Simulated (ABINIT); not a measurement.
Runs of ABINIT 10.8.3 (patched build) on Mn3Si. The structure is cubic, space group Fm-3m (No. 225). The conventional cell has a = 5.722 Å, b = 5.722 Å, c = 5.722 Å, α = 90.00°, β = 90.00°, γ = 90.00°. Mn (site symmetry -43m) is surrounded by 4 Mn at 2.48 Å and 4 Si at 2.48 Å. Around Mn (site symmetry m-3m) lie 8 Mn at 2.48 Å. Si (site symmetry m-3m) is surrounded by 8 Mn at 2.48 Å. 

```tsv
level	potentials or basis	k mesh	cutoff (eV)	fine-grid cutoff	mesh quality	gap on the mesh (eV)	pressure (GPa)	moment (μB)
PBEsol	JTH PAW PBE v2.0	6 × 6 × 6	707	1306.15 eV	not flagged	none	(a)	1.03
LDA	JTH PAW LDA v2.0	5 × 5 × 5	463	925.187 eV	coarse	none	-	1.07
LDA	JTH PAW LDA v2.0	3 × 3 × 3	463	925.187 eV	coarse	none	-	1.64
PBEsol	JTH PAW PBE v2.0	3 × 3 × 3	707	1306.15 eV	coarse	none	(b)	1.64
LDA	JTH PAW LDA v2.0	6 × 6 × 6	463	925.187 eV	not flagged	none	-	1.05
```

Alike in all rows: task single point; spin collinear, ferromagnetic start; cell as given; smearing fermi-dirac 0.05 eV.

Fill in the values left out.

(a) -15.1; (b) -19.8.

Caveats: some runs use coarse meshes; so large a pressure means that the cell lies far from this level's equilibrium, or that cutoff or potentials fall short (some runs); the potentials were made for another functional, which shifts forces and pressure (some runs).

A gap of «none» marks a metal or a gap under the smearing width.

Runs at the PBE level aren't shown here.

Wall times with 4 atoms in the input: LDA single point (3 runs), 30 s to 3.2 min each; PBEsol single point (2 runs), 2 to 12 min each. They ran on one thread of Arm Neoverse V1. Launch command: `abinit run.abi > log 2>&1`. Each time covers all that its run computed. The hosts were shared with other jobs.
